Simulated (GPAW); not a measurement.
# ZnO (zincite) (P6_3mc) in GPAW: settings compared

One crystal, ZnO (zincite), is run at these levels: LDA, PBE; tasks: single point.

All numbers are computed with GPAW 26.7.0; they aren't measurements. Logs are shortened: lines on timing, memory, paths and dates and some standing lists are left out, and cuts for length are marked. The log counts tension as positive stress, the text compression.

**The experiment to reproduce.**

From “Electronic structure of alkaline earth and post-transition metal oxides”, 2009, arxiv:0908.1581, for a bulk crystal of ZnO: band gap 3.37 eV.

How close the calculation comes is told below.

## 1. The crystal as given

It takes space group P6_3mc (No. 186, hexagonal). Conventional cell: a = 3.249 Å, b = 3.249 Å, c = 5.206 Å, α = 90.00°, β = 90.00°, γ = 120.00°. Zn (site symmetry 3m) is surrounded by 4 O at 1.97 to 1.98 Å. Around O (site symmetry 3m) lie 4 Zn at 1.97 to 1.98 Å.

## 2. Single point, LDA (cell strained at random at fixed volume)

File run.py:

```python
from ase.dft.bandgap import bandgap
from ase.io import read, write
from ase.units import GPa
from gpaw import GPAW, PW

atoms = read('POSCAR')

calc = GPAW(mode=PW(600),
            xc='LDA',
            kpts={'size': (7, 7, 4), 'gamma': True},
            occupations={'name': 'fermi-dirac', 'width': 0.01},
            nbands=31,
            convergence={'density': 1e-05, 'energy': 1e-05},
            maxiter=150,
            txt='gpaw.txt')
atoms.calc = calc
energy = atoms.get_potential_energy()
forces = atoms.get_forces()
stress = atoms.get_stress()
calc.write('gs.gpw')
write('result.traj', atoms)
print(f'Energy: {energy:.6f} eV')
print('Forces (eV/A):')
print(forces.round(4))
print('Stress (GPa):', (stress / GPa).round(3))
print('Fermi level:', round(calc.get_fermi_level(), 4), 'eV')
print(f'Gap: {bandgap(calc)[0]:.4f} eV, direct: {bandgap(calc, direct=True)[0]:.4f} eV')
```

File POSCAR:

```
ZnO
1.0
    3.3016130000      0.0036150000      0.0016490000
   -1.6476760000      2.7990000000     -0.0156190000
    0.0026420000     -0.0273680000      5.1474930000
Zn O
2 2
Direct
    0.6666666667      0.3333333333      0.0000000000
    0.3333333333      0.6666666667      0.5000000000
    0.3333333333      0.6666666667      0.8790100000
    0.6666666667      0.3333333333      0.3790100000
```

Potentials or basis: the program's PAW data sets (release 1.2.1) made for this functional, pw.

Started as:

```console
$ OMP_NUM_THREADS=1 python run.py
```

gpaw.txt:

```text
__  _  _
 | _ |_)|_||  |
 |__||  | ||/\| - 26.7.0

Input parameters:
  mode=PW(ecut=600.0),
  convergence={'density': 1e-05, 'energy': 1e-05},
  kpts=MonkhorstPack(size=(7, 7, 4), gamma=True),
  maxiter=150,
  nbands=31,
  occupations=Occupations(name='fermi-dirac', width=0.01),
  xc=XC(name='LDA')

Diagonalizing LCAO Hamiltonian
Converting LCAO to pw mode

        O

        Zn
           O

           Zn

Atoms  # Å, Bohr magnetons
|   | symbol |        x |        y |         z |    initial magnetic moments |
|---|--------|----------|----------|-----------|-----------------------------|
| 0 |     Zn | 1.651850 | 0.935410 | -0.004107 | ( 0.0000,  0.0000,  0.0000) |
| 1 |     Zn | 0.003408 | 1.853521 |  2.563883 | ( 0.0000,  0.0000,  0.0000) |
| 2 |      O | 0.004409 | 1.843148 |  4.514835 | ( 0.0000,  0.0000,  0.0000) |
| 3 |      O | 1.652851 | 0.925037 |  1.946844 | ( 0.0000,  0.0000,  0.0000) |

Unit cell  # Å
| periodic |         x |         y |         z |  lengths |     angles |
|----------|-----------|-----------|-----------|----------|------------|
|      yes |  3.301613 |  0.003615 |  0.001649 | 3.301615 |  90.552960 |
|      yes | -1.647676 |  2.799000 | -0.015619 | 3.247996 |  89.942310 |
|      yes |  0.002642 | -0.027368 |  5.147493 | 5.147566 | 120.420905 |

Number of symmetries: 1
Symmetry operations  # r_c * U_cc + t_c -> r_c
|   | kind |            matrix            |
|---|------|------------------------------|
| 0 |  E   |  1, 0, 0,  0, 1, 0,  0, 0, 1 |

BZ-sampling:
  Number of BZ points: 196
  Number of IBZ points: 99

  Monkhorst-Pack size: [7, 7, 4]
  Monkhorst-Pack shift: [0.0, 0.0, 0.125]

K-points  # in reciprocal-cell coordinates
|     |                                coordinates |     weight |
|-----|--------------------------------------------|------------|
|   0 | (  0.00000000,   0.00000000,   0.00000000) | 0.00510204 |
|   1 | (  0.00000000,   0.00000000,   0.25000000) | 0.01020408 |
|   2 | (  0.00000000,   0.00000000,   0.50000000) | 0.00510204 |
|   3 | (  0.00000000,   0.14285714,  -0.25000000) | 0.01020408 |
|   4 | (  0.00000000,   0.14285714,   0.00000000) | 0.01020408 |
|   5 | (  0.00000000,   0.14285714,   0.25000000) | 0.01020408 |
|   6 | (  0.00000000,   0.14285714,   0.50000000) | 0.01020408 |
|   7 | (  0.00000000,   0.28571429,  -0.25000000) | 0.01020408 |
|   8 | (  0.00000000,   0.28571429,   0.00000000) | 0.01020408 |
|   9 | (  0.00000000,   0.28571429,   0.25000000) | 0.01020408 |
| ... |                                            |            |
|  98 | (  0.42857143,   0.42857143,   0.50000000) | 0.01020408 |

Plane wave coefficients: 1616
Cutoff: 600.0 eV

Spin-components: 1 (collinear spins)
Bands:           31
Projectors:      22
Spin-degeneracy: 2
Datatype:        complex128

Density:
  Valence electrons: 36.0
  Components: 1
  Grid points: [20 20 30]
  Charge: 0.0  # |e|

Potential:
  Grid points: [20 20 30]

species:
  Zn:
    name:    Zinc
    Z:       30.0
    valence: 12
    core:    18
    charge:  0.0  # [|e|]
    compensation charges:
      type: gauss
      rc: 0.37  # [Å]
      lmax: 2
    cutoffs:
      filter: 2.14  # [Å]
      core: 2.28  # [Å]
    projectors
    | kind |    occ | energy [eV] | rcut [Å] |
    |------|--------|-------------|----------|
    |   4s |  2.000 |      -6.218 |    1.286 |
    |   4p |  0.000 |      -1.230 |    1.270 |
    |   3d | 10.000 |     -10.426 |    1.180 |
    |    s |        |      20.994 |    1.286 |
    |    p |        |      25.981 |    1.270 |
    |    d |        |      16.786 |    1.180 |

    Using partial waves for Zn as LCAO basis

  O:
    name:    Oxygen
    Z:       8.0
    valence: 6
    core:    2
    charge:  0.0  # [|e|]
    compensation charges:
      type: gauss
      rc: 0.21  # [Å]
      lmax: 2
    cutoffs:
      filter: 1.17  # [Å]
      core: 0.83  # [Å]
    projectors
    | kind |    occ | energy [eV] | rcut [Å] |
    |------|--------|-------------|----------|
    |   2s |  2.000 |     -23.752 |    0.688 |
    |   2p |  4.000 |      -9.195 |    0.598 |
    |    s |        |       3.459 |    0.688 |
    |    p |        |      18.016 |    0.598 |
    |    d |        |       0.000 |    0.619 |

    Using partial waves for O as LCAO basis

Reference energy: -101631.619544  # eV

eigensolver:
  PPCG
  Converge bands: occupied
  niter=2

density mixing:
  MSR1-Mixer
  Pratt-step length: 0.05
  Maximum mixing coefficient: 0.75
  Old densities: 10
  SVD Regularization: 0.005
  Good broyden scale: 1.0
  Trust region scale: 1.0
  Backstep threshold: 4.0
  History deletion threshold: 6.0
  Fourier metric: weight=20.0, sigma=0.015

occupation numbers:
  Fermi-Dirac:
    width: 0.0100  # eV

poisson solver:
  ecut: 4800.0  # eV

xc functional:
  name: None

convergence criteria:
- Maximum integral of absolute [dens]ity change: 1e-05 electrons / valence electron
- Maximum [total energy] change in last 3 cyles: 1e-05 eV / valence electron
- Maximum integral of absolute [eigenst]ate change: 4e-08 eV^2 / valence electron
maximum number of iterations: 150

SCF iterations
|iter     | |      energy | eigst |  dens |
|---------|-|-------------|-------|-------|
|iter:   1| |  -24.555002 | +0.16 |       |
|iter:   2| |  -23.728382 | -1.61 | -1.00 |
|iter:   3| |  -21.716188 | -0.72 | -1.06 |
|iter:   4| |  -21.691236 | -3.29 | -1.63 |
|iter:   5| |  -21.682803 | -3.12 | -1.89 |
|iter:   6| |  -21.682755 | -4.68 | -3.01 |
|iter:   7| |  -21.682774c| -5.76 | -3.41 |
|iter:   8| |  -21.682777c| -6.61 | -3.76 |
|iter:   9| |  -21.682777c| -7.91c| -4.93 |
|iter:  10| |  -21.682777c| -9.38c| -5.18c|

Converged in 10 steps
Energy contributions relative to reference atoms: (reference = -101631.619544)

Energy contributions:
  Kinetic:          33.800665
  Coulomb:         -29.526159
  Zero:              0.156655
  External:          0.000000
  Xc:              -26.113938
  Entropy:          -0.000000
  Spinorbit:         0.000000
  ----------------------------
  Free energy:     -21.682777
  Extrapolated:    -21.682777

dipole moment: (-0.003961, 0.041719, -8.111111)  # |e|*Ang

Fermi level: 3.693
Eigenvalues  # (at kpt = [0.000, 0.000, 0.000])
| band index |      eig [eV] | occ [0-2] |
|------------|---------------|-----------|
|          0 |       -14.335 |     2.000 |
|        ... |               |           |
|         10 |        -0.873 |     2.000 |
|         11 |        -0.871 |     2.000 |
|         12 |        -0.612 |     2.000 |
|         13 |         2.566 |     2.000 |
|         14 |         2.618 |     2.000 |
|         15 |         3.414 |     2.000 |
[... 8 lines left out ...]
|         24 |        17.409 |     0.000 |
|         25 |        17.740 |     0.000 |
|        ... |               |           |
|         30 |        22.974 |     0.000 |

Gap: 0.712 eV
Transition (v -> c):
  (s=0, k=0, n=17, [0.00, 0.00, 0.00]) -> (s=0, k=0, n=18, [0.00, 0.00, 0.00])
No difference between direct/indirect transitions

Forces  # eV/Ang
|        x |        y |        z |
|----------|----------|----------|
|  0.00670 |  0.13844 | -0.16842 |  # Zn   0
| -0.01294 | -0.06681 | -0.17319 |  # Zn   1
| -0.00896 | -0.16180 |  0.16826 |  # O    2
|  0.01520 |  0.09023 |  0.17347 |  # O    3

Stress tensor  # eV/Ang^3
|        x |         y |         z |
|----------|-----------|-----------|
| 0.097180 |  0.001083 |  0.000345 |
| 0.001083 |  0.076261 | -0.003620 |
| 0.000345 | -0.003620 |  0.053715 |

# Writing to gs.gpw (mode='')
```

Run time: 44 s. Hardware: 1 thread of Intel Xeon 6975P-C (Granite Rapids), shared host; peak memory 0.25 GiB.

Results:

| Property | Result |
| --- | --- |
| Free energy | -21.6828 eV |
| Pressure | -12.1 GPa |
| Largest force | 0.234 eV/Å |
| Band gap on the k mesh | 0.71 eV, direct |

Forces in eV/Å, atoms in the order of the input:
```
Zn   0.007  0.138 -0.168
Zn  -0.013 -0.067 -0.173
O   -0.009 -0.162  0.168
O    0.015  0.090  0.173
```

Caveat: the cutoff is short for stress and forces, so pressures can be off by a GPa or more.

## 3. Single point, PBE

run.py: that of step 2 with these lines changed.

```diff
@@ -5,7 +5,7 @@
 
-atoms = read('POSCAR')
+atoms = read('ZnO.cif')
 
 calc = GPAW(mode=PW(600),
-            xc='LDA',
-            kpts={'size': (7, 7, 4), 'gamma': True},
+            xc='PBE',
+            kpts={'size': (8, 8, 4), 'gamma': True},
             occupations={'name': 'fermi-dirac', 'width': 0.01},
```

File ZnO.cif:

```cif
data_ZnO
_cell_length_a 3.24930800
_cell_length_b 3.24930800
_cell_length_c 5.20570900
_cell_angle_alpha 90.00000000
_cell_angle_beta 90.00000000
_cell_angle_gamma 120.00000000
_space_group_name_H-M_alt 'P1'
_space_group_name_Hall 'P 1'
_space_group_IT_number 1
loop_
_space_group_symop_operation_xyz
'x,y,z'
loop_
_atom_site_label
_atom_site_type_symbol
_atom_site_symmetry_multiplicity
_atom_site_Wyckoff_symbol
_atom_site_fract_x
_atom_site_fract_y
_atom_site_fract_z
_atom_site_occupancy
Zn1 Zn 1 a 0.6666666667 0.3333333333 0.0000000000 1
Zn2 Zn 1 a 0.3333333333 0.6666666667 0.5000000000 1
O1 O 1 a 0.3333333333 0.6666666667 0.8790100000 1
O2 O 1 a 0.6666666667 0.3333333333 0.3790100000 1
```

Potentials or basis: GPAW PAW data sets (gpaw-data 1.2.1), pw.

Started as:

```console
$ OMP_NUM_THREADS=1 python run.py
```

gpaw.txt:

```text
__  _  _
 | _ |_)|_||  |
 |__||  | ||/\| - 26.7.0

Input parameters:
  mode=PW(ecut=600.0),
  convergence={'density': 1e-05, 'energy': 1e-05},
  kpts=MonkhorstPack(size=(8, 8, 4), gamma=True),
  maxiter=150,
  nbands=31,
  occupations=Occupations(name='fermi-dirac', width=0.01),
  xc=XC(name='PBE')

Diagonalizing LCAO Hamiltonian
Converting LCAO to pw mode

        O

        Zn

           O

           Zn

Atoms  # Å, Bohr magnetons
|   | symbol |         x |        y |        z |    initial magnetic moments |
|---|--------|-----------|----------|----------|-----------------------------|
| 0 |     Zn |  1.624654 | 0.937994 | 0.000000 | ( 0.0000,  0.0000,  0.0000) |
| 1 |     Zn | -0.000000 | 1.875989 | 2.602854 | ( 0.0000,  0.0000,  0.0000) |
| 2 |      O | -0.000000 | 1.875989 | 4.575870 | ( 0.0000,  0.0000,  0.0000) |
| 3 |      O |  1.624654 | 0.937994 | 1.973016 | ( 0.0000,  0.0000,  0.0000) |

Unit cell  # Å
| periodic |         x |        y |        z |  lengths |     angles |
|----------|-----------|----------|----------|----------|------------|
|      yes |  3.249308 | 0.000000 | 0.000000 | 3.249308 |  90.000000 |
|      yes | -1.624654 | 2.813983 | 0.000000 | 3.249308 |  90.000000 |
|      yes |  0.000000 | 0.000000 | 5.205709 | 5.205709 | 120.000000 |

Number of symmetries: 6
Symmetry operations  # r_c * U_cc + t_c -> r_c
|   | kind |            matrix            |
|---|------|------------------------------|
| 0 |  σ   |  1, 1, 0,  0,-1, 0,  0, 0, 1 |
| 1 |  E   |  1, 0, 0,  0, 1, 0,  0, 0, 1 |
| 2 |  C3  |  0, 1, 0, -1,-1, 0,  0, 0, 1 |
| 3 |  σ   |  0,-1, 0, -1, 0, 0,  0, 0, 1 |
| 4 |  σ   | -1, 0, 0,  1, 1, 0,  0, 0, 1 |
| 5 |  C3  | -1,-1, 0,  1, 0, 0,  0, 0, 1 |

BZ-sampling:
  Number of BZ points: 256
  Number of IBZ points: 35

  Monkhorst-Pack size: [8, 8, 4]
  Monkhorst-Pack shift: [0.0625, 0.0625, 0.125]

K-points  # in reciprocal-cell coordinates
|     |                                coordinates |     weight |
|-----|--------------------------------------------|------------|
|   0 | (  0.00000000,   0.00000000,   0.00000000) | 0.00390625 |
|   1 | (  0.00000000,   0.00000000,   0.25000000) | 0.00781250 |
|   2 | (  0.00000000,   0.00000000,   0.50000000) | 0.00390625 |
|   3 | (  0.12500000,   0.00000000,  -0.25000000) | 0.02343750 |
|   4 | (  0.12500000,   0.00000000,   0.00000000) | 0.02343750 |
|   5 | (  0.12500000,   0.00000000,   0.25000000) | 0.02343750 |
|   6 | (  0.12500000,   0.00000000,   0.50000000) | 0.02343750 |
|   7 | (  0.25000000,  -0.12500000,   0.00000000) | 0.02343750 |
|   8 | (  0.25000000,  -0.12500000,   0.25000000) | 0.04687500 |
|   9 | (  0.25000000,  -0.12500000,   0.50000000) | 0.02343750 |
| ... |                                            |            |
|  34 | (  0.50000000,   0.50000000,   0.50000000) | 0.01171875 |

Plane wave coefficients: 1616
Cutoff: 600.0 eV

Spin-components: 1 (collinear spins)
Bands:           31
Projectors:      22
Spin-degeneracy: 2
Datatype:        complex128

Density:
  Valence electrons: 36.0
  Components: 1
  Grid points: [20 20 30]
  Charge: 0.0  # |e|

Potential:
  Grid points: [20 20 30]

species:
  Zn:
    name:    Zinc
    Z:       30.0
    valence: 12
    core:    18
    charge:  0.0  # [|e|]
    compensation charges:
      type: gauss
      rc: 0.37  # [Å]
      lmax: 2
    cutoffs:
      filter: 2.14  # [Å]
      core: 2.28  # [Å]
    projectors
    | kind |    occ | energy [eV] | rcut [Å] |
    |------|--------|-------------|----------|
    |   4s |  2.000 |      -5.977 |    1.286 |
    |   4p |  0.000 |      -1.117 |    1.270 |
    |   3d | 10.000 |     -10.142 |    1.180 |
    |    s |        |      21.234 |    1.286 |
    |    p |        |      26.095 |    1.270 |
    |    d |        |      17.070 |    1.180 |

    Using partial waves for Zn as LCAO basis

  O:
    name:    Oxygen
    Z:       8.0
    valence: 6
    core:    2
    charge:  0.0  # [|e|]
    compensation charges:
      type: gauss
      rc: 0.21  # [Å]
      lmax: 2
    cutoffs:
      filter: 1.17  # [Å]
      core: 0.83  # [Å]
    projectors
    | kind |    occ | energy [eV] | rcut [Å] |
    |------|--------|-------------|----------|
    |   2s |  2.000 |     -23.961 |    0.688 |
    |   2p |  4.000 |      -9.029 |    0.598 |
    |    s |        |       3.251 |    0.688 |
    |    p |        |      18.182 |    0.598 |
    |    d |        |       0.000 |    0.619 |

    Using partial waves for O as LCAO basis

Reference energy: -101804.357908  # eV

eigensolver:
  PPCG
  Converge bands: occupied
  niter=2

density mixing:
  MSR1-Mixer
  Pratt-step length: 0.05
  Maximum mixing coefficient: 0.75
  Old densities: 10
  SVD Regularization: 0.005
  Good broyden scale: 1.0
  Trust region scale: 1.0
  Backstep threshold: 4.0
  History deletion threshold: 6.0
  Fourier metric: weight=20.0, sigma=0.015

occupation numbers:
  Fermi-Dirac:
    width: 0.0100  # eV

poisson solver:
  ecut: 4800.0  # eV

xc functional:
  name: PBE with 2 nearest neighbor stencil

convergence criteria:
- Maximum integral of absolute [dens]ity change: 1e-05 electrons / valence electron
- Maximum [total energy] change in last 3 cyles: 1e-05 eV / valence electron
- Maximum integral of absolute [eigenst]ate change: 4e-08 eV^2 / valence electron
maximum number of iterations: 150

SCF iterations
|iter     | |      energy | eigst |  dens |
|---------|-|-------------|-------|-------|
|iter:   1| |  -21.405004 | +0.20 |       |
|iter:   2| |  -20.510934 | -1.54 | -0.99 |
|iter:   3| |  -18.321181 | -0.45 | -1.04 |
|iter:   4| |  -18.316520 | -3.04 | -1.62 |
|iter:   5| |  -18.321156 | -2.64 | -1.88 |
|iter:   6| |  -18.321281 | -4.48 | -2.94 |
|iter:   7| |  -18.321409c| -5.26 | -3.29 |
|iter:   8| |  -18.321435c| -5.66 | -3.65 |
|iter:   9| |  -18.321435c| -7.11 | -4.37 |
|iter:  10| |  -18.321435c| -8.31c| -4.82 |
|iter:  11| |  -18.321435c| -8.15c| -5.08c|

Converged in 11 steps
Energy contributions relative to reference atoms: (reference = -101804.357908)

Energy contributions:
  Kinetic:          42.055051
  Coulomb:         -36.521032
  Zero:              0.256446
  External:          0.000000
  Xc:              -24.111900
  Entropy:          -0.000000
  Spinorbit:         0.000000
  ----------------------------
  Free energy:     -18.321435
  Extrapolated:    -18.321435

dipole moment: (0.000000, 0.000000, -8.242576)  # |e|*Ang

Fermi level: 4.328
Eigenvalues  # (at kpt = [0.000, 0.000, 0.000])
| band index |      eig [eV] | occ [0-2] |
|------------|---------------|-----------|
|          0 |       -14.141 |     2.000 |
|        ... |               |           |
|         10 |        -0.365 |     2.000 |
|         11 |        -0.365 |     2.000 |
|         12 |        -0.099 |     2.000 |
|         13 |         3.108 |     2.000 |
|         14 |         3.108 |     2.000 |
|         15 |         3.845 |     2.000 |
[... 8 lines left out ...]
|         24 |        18.038 |     0.000 |
|         25 |        18.038 |     0.000 |
|        ... |               |           |
|         30 |        23.814 |     0.000 |

Gap: 0.793 eV
Transition (v -> c):
  (s=0, k=0, n=17, [0.00, 0.00, 0.00]) -> (s=0, k=0, n=18, [0.00, 0.00, 0.00])
No difference between direct/indirect transitions

Forces  # eV/Ang
|        x |        y |        z |
|----------|----------|----------|
| -0.00000 |  0.00000 | -0.07105 |  # Zn   0
|  0.00000 | -0.00000 | -0.07103 |  # Zn   1
| -0.00000 |  0.00000 |  0.07471 |  # O    2
|  0.00000 | -0.00000 |  0.07472 |  # O    3

Stress tensor  # eV/Ang^3
|         x |         y |         z |
|-----------|-----------|-----------|
| -0.004372 |  0.000000 |  0.000000 |
|  0.000000 | -0.004372 |  0.000000 |
|  0.000000 |  0.000000 | -0.015017 |

# Writing to gs.gpw (mode='')
```

Wall time 30 s (1 thread of Arm Neoverse V2, shared host); peak memory 0.18 GiB.

Results:

```
Free energy            : -18.3214 eV
Pressure               : 1.3 GPa
Largest force          : 0.075 eV/Å
Band gap on the k mesh : 0.79 eV, direct
```

Forces on the atoms (eV/Å):
```
Zn   0.000  0.000 -0.071
Zn   0.000  0.000 -0.071
O    0.000  0.000  0.075
O    0.000  0.000  0.075
```

Caveat: the cutoff is short for stress and forces, so pressures can be off by a GPa or more.

## 4. How close it comes

Step 3. Against the measured gap of ZnO, 3.37 eV (quoted in “Electronic structure of alkaline earth and post-transition metal oxides”, 2009, arxiv:0908.1581), the calculated 0.79 eV is off by -2.58 eV. So large a miss can be the level of theory's own, or it may mean another phase, state or a wrong row. The value is that of PBE, without temperature or zero-point motion. Semilocal functionals fall short of measured gaps as a rule.
